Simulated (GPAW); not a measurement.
TiS, 2 atoms in the cell. The structure is hexagonal, space group P-6m2 (No. 187). Conventional cell: a = 3.267 Å, b = 3.267 Å, c = 3.217 Å, α = 90.00°, β = 90.00°, γ = 120.00°. Around Ti (site symmetry -6m2) lie 6 S at 2.48 Å. S (site symmetry -6m2) has 6 Ti at 2.48 Å as nearest neighbours. The cell comes from a database or a generator and needn't be the stable form of this composition.

* Program: GPAW 26.7.0
* Task: single point
* Functional: PBEh(alpha)
* Potentials or basis: GPAW PAW data sets (gpaw-data 1.2.1)
* Cutoff: 450 eV
* Basis: pw
* k mesh: 3 × 3 × 3
* Occupations: fermi-dirac, width 0.05 eV
* Spin: no spin polarisation
* Maxiter: 60
* Ranks: 4
* exact-exchange share: 0.35

Potentials or basis: GPAW PAW data sets (gpaw-data 1.2.1), pw.

Launch:

```sh
$ OMP_NUM_THREADS=1 mpirun -n 4 gpaw python run.py
```

Hardware: 4 MPI ranks on Arm Neoverse V2, on a shared host.

Problem. Estimate the wall time of this run.

Solution. Wall time 74 s on 4 MPI ranks on Arm Neoverse V2, on a shared host, peak memory 0.16 GiB a rank. Counts: scf iterations 22, plane waves 659, bands 15, k points 6.
